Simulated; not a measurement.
Structure: MoPbO4 (I4_1/a) from a database of computed structures, at its r2SCAN+rVV10 minimum. It is tetragonal, I4_1/a (No. 88); conventional cell a = 5.427 Å, c = 11.968 Å, 14.68 Å³ an atom. Around Mo lie 4 O at 1.78 Å; around Pb lie 8 O at 2.59–2.62 Å; around O lie 1 Mo at 1.78 Å and 2 Pb at 2.59–2.62 Å.

```
CELL_PARAMETERS angstrom
5.42652 -0.00033 0.00317
0.00037 5.42659 0.00245
2.70988 2.71048 5.98664
ATOMIC_POSITIONS crystal
Mo 0.87500 0.12501 0.75000
Mo 0.12500 0.87499 0.25000
Pb 0.37500 0.62500 0.75000
Pb 0.62500 0.37500 0.25000
O 0.27639 0.65183 0.41400
O 0.65185 0.80963 0.91399
O 0.93417 0.27639 0.91399
O 0.80962 0.93416 0.41399
O 0.19038 0.06584 0.58601
O 0.06583 0.72361 0.08601
O 0.72361 0.34817 0.58600
O 0.34815 0.19037 0.08601
```

The questions ask for values computed with a plane-wave code on this geometry. No magnetic order and no zero-point or thermal motion.

Given (6×6×6 mesh): With r2SCAN the valence top lies at k = (0.349, -0.411, -0.031) and the conduction bottom at S₀–Γ (0.20 of the way from S₀), 2.88 eV higher; the smallest vertical gap, at S₀–Γ (0.20 of the way from S₀), is 3.03 eV.

Task: How does the gap change from r2SCAN to PBE+SOC (6×6×6)?

Result: PBE+SOC gives an indirect gap of 2.48 eV, from k = (0.349, -0.411, -0.031) to S₀–Γ (0.20 of the way from S₀); the least direct gap is 2.63 eV at S₀–Γ (0.20 of the way from S₀). The gap differs by -0.40 eV from r2SCAN's.

Task: Estimate the gap with HSE06 on 4×4×4.

Result: The HSE06 gap is indirect, 3.62 eV (k = (0.349, -0.411, -0.031) to S₀–Γ (0.20 of the way from S₀)), below the direct gap of 3.77 eV at S₀–Γ (0.20 of the way from S₀). The gap differs by +0.74 eV from r2SCAN's.

Task: Estimate the gap with PBE0 on 4×4×4.

Result: PBE0 gives an indirect gap of 4.33 eV, from k = (0.349, -0.411, -0.031) to S₀–Γ (0.20 of the way from S₀); the least direct gap is 4.48 eV at S₀–Γ (0.20 of the way from S₀). The gap differs by +1.45 eV from r2SCAN's.

Only the levels marked +SOC include spin-orbit coupling.

Where an edge lies off the special points, it is a point of the mesh or the k point where a search put PBE's edge or least direct gap, reused for the other functionals, whose own edges may lie a little apart.

Coordinates of k points refer to the reciprocal vectors of the primitive cell of the runs.

The meshes of the hybrids are coarse, so their gaps aren't converged to the digits shown.

PBE's own run along the path (2.62 eV) came before the search for the edges and missed one, so it isn't listed.

Run times: 7 timed runs behind this (inputs of 12 atoms) took 14 s to 2.7 min of wall time each (median 54 s), on one NVIDIA H100 GPU, with 2 threads of AMD EPYC 7R13 (Zen 3). For example: r2SCAN single point, 14 s; PBE band structure, 53 s; r2SCAN+rVV10 relaxation, 92 s; PBE0 single point, 2.4 min; HSE06 single point, 2.7 min. The times give a sense of scale, and aren't a controlled comparison. The hosts were shared with other jobs. The program was a development build.
